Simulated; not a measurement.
Runs of the program on GaCo. It takes space group Pm-3m (No. 221, cubic). Conventional cell: a = 2.878 Å, b = 2.878 Å, c = 2.878 Å, α = 90.00°, β = 90.00°, γ = 90.00°. Ga (site symmetry m-3m) has 8 Co at 2.49 Å as nearest neighbours. Co (site symmetry m-3m) is surrounded by 8 Ga at 2.49 Å.

| task | level | potentials or basis | spin | U | fixed moment (μB) | cell | cutoff (eV) | smearing | start of the occupations | double counting | hubbard projectors | basis error allowed | other keys | gap on the mesh (eV) | pressure (GPa) | moment (μB) |
| --- | --- | --- | --- | --- | --- | --- | --- | --- | --- | --- | --- | --- | --- | --- | --- | --- |
| single point | PBE+U | all-electron PAW datasets made for the crystal | collinear, ferromagnetic start | Co d U = 6.2 eV | - | volume scaled by 1.08 | 340 | fermi-dirac 0.025 eV | auto | fll | augmentation-sphere | - | - | none | (a) | 1.85 |
| phonons | r2SCAN+D3(BJ)+ATM+U | all-electron LAPW, scalar-relativistic | collinear, ferromagnetic start | Co d U = 2 eV | - | as given | 292 | fermi-dirac 0.05 eV | auto | fll | ortho-atomic | 0.003 eV/atom | hamiltonian.pseudopotentials.lapw.basis_error = 0.003 | none | - | 0.84 |
| band structure | RPBE-LYP | all-electron LAPW, scalar-relativistic | collinear, random start | - | 1.0 | as given | 308 | tetrahedron | - | - | - | 0.001 eV/atom | - | - | 18.3 | - |
| density of states | PBE-PBEsol | all-electron PAW datasets made for the crystal | off | - | - | as given | 320 | cold 0.1 eV | - | - | - | - | - | none | (b) | - |

Alike in all rows: k mesh 9 × 9 × 9.

Question: Estimate the missing entries.

Answer: (a) 17.8; (b) 2.1.

Caveats: the magnetic state may not be the lowest (some runs); the U is typed as a test and isn't derived for this compound (some runs); a metal's response needs a denser mesh (some runs); the program listed the state as in doubt (some runs); U is the effective U less J, on atomic orbitals that reach past the spheres (some runs); pairwise dispersion overbinds metals, which lowers pressure and volume (some runs); the total moment is fixed, so each spin has its own Fermi level (some runs).

A k mesh can miss the band edges, and the runs leave out spin-orbit coupling on Ga.

A gap of «none» marks a metal or a gap under the smearing width.

The runs don't all hold the same shells in valence.

Run times: 4 timed runs behind this needed 3.6 s to 5.8 min of wall time each, on 2 threads of Arm Neoverse V2. For example: RPBE-LYP band structure, 12 s; PBE+U single point, 28 s. Launch command: `dft run input.yaml --threads 2 --pin off --max-ram 6144MiB --backend cpu --events-out ev --progress --plain --runs-dir out`. The times give a sense of scale, and aren't a controlled comparison. The hosts were shared with other jobs. The program was a development build.
